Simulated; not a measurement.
VRu, 2 atoms in the cell. The structure is cubic, space group Pm-3m (No. 221). The conventional cell has a = 2.990 Å, b = 2.990 Å, c = 2.990 Å, α = 90.00°, β = 90.00°, γ = 90.00°. Around Ru (site symmetry m-3m) lie 8 V at 2.59 Å. V (site symmetry m-3m) has 8 Ru at 2.59 Å as nearest neighbours. 

- Program: an electronic-structure code
- Task: single point
- Functional: LDA
- Potentials or basis: built-in PAW
- Cutoff: 420 eV (not typed: the program's choice for these potentials)
- k mesh: 7 × 7 × 7
- Occupations: fermi-dirac, width 0.05 eV
- Spin: non-collinear spin, random start
- Starting moments: [[-0.649, -0.031, -0.26], [0.241, -0.58, 0.712]] μB
- Hubbard terms: Ru d U = 5 eV, V d U = 5 eV
- Hubbard projectors: ortho-atomic (the default)
- Double counting: fll (the default)

Potentials or basis: built-in PAW.

Launch:

```console
$ dft run input.yaml --threads 2 --pin off --max-ram 5632MiB --backend cpu --events-out ev --progress --plain --runs-dir out
```

Hardware: 2 threads of Arm Neoverse V2, on a shared host.

Problem. Estimate the wall time of this run.

Solution. Run time: 40 s on 2 threads of Arm Neoverse V2, on a shared host, peak memory 0.59 GiB. Counts: scf iterations 20, plane waves 485, k points 172, bands 38.
